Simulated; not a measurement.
Mg3Si:

```
CELL_PARAMETERS angstrom
3.12725 0.00000 0.00000
0.00000 4.93519 0.00000
0.00000 0.00000 5.19634
ATOMIC_POSITIONS crystal
Si 0.50000 0.00000 0.16437
Mg 0.50000 0.50000 0.84138
Mg 0.00000 0.50000 0.32648
Mg 0.00000 0.00000 0.66778
```

The cell comes from a database or a generator and needn't be the stable form of this composition.

| Item | Value |
| --- | --- |
| Program | unnamed code |
| Task | relaxation of cell and atoms |
| Functional | PBEsol |
| Dispersion | D4 |
| Potentials or basis | built-in PAW |
| Cutoff | 420 eV (not typed: the program's choice for these potentials) |
| k mesh | 9 × 6 × 5 |
| Occupations | fermi-dirac, width 0.05 eV |
| Spin | no spin polarisation |

At the start: volume 20.05 Å³/atom.

Q: How do energy, volume and symmetry change on relaxing?

A: It ends after 8 steps and the volume is 19.20 Å³/atom (-4.2 %); space group Pmm2 (No. 25, to 0.05 Å).

The path:
| step | energy change (eV) | largest force (eV/Å) | volume (Å³) |
| --- | --- | --- | --- |
| 1 | 0.0000 | 0.0350 | 80.20 |
| 2 | -0.0226 | 0.0180 | 76.85 |
| 3 | -0.0309 | 0.0361 | 76.43 |
| 4 | -0.0508 | 0.0343 | 76.04 |
| 5 | -0.0654 | 0.0466 | 75.81 |
| 6 | -0.0677 | 0.0221 | 77.01 |
| 7 | -0.0679 | 0.0031 | 76.80 |
| 8 | -0.0678 | 0.0031 | 76.80 |

Final structure:
```
Si Mg
1.0
     2.91951    0.00000    0.00000
     0.00000    4.95551    0.00000
     0.00000    0.00000    5.30831
Si Mg
1 3
Direct
  0.50000 0.00000 0.16128
  0.50000 0.50000 0.84559
  0.00000 0.50000 0.33137
  0.00000 0.00000 0.66175
```

Caveat: the plane-wave basis is chosen anew once the cell has moved, so the energies of steps on either side of that aren't comparable; pairwise dispersion overbinds metals, which lowers pressure and volume; the PAW data sets come from PBE, with cores solved anew for the run's functional, which leaves a small shift of forces and pressure.

Timing: the PBEsol+D4 cell relaxation behind this (4 atoms in its input) needed 51 s on 2 threads of Arm Neoverse V1, with a peak memory of 0.42 GiB. Launch command: `dft run input.yaml --threads 2 --pin off --max-ram 5632MiB --backend cpu --events-out ev --progress --plain --runs-dir out`. The host was shared, and the program was a development build.
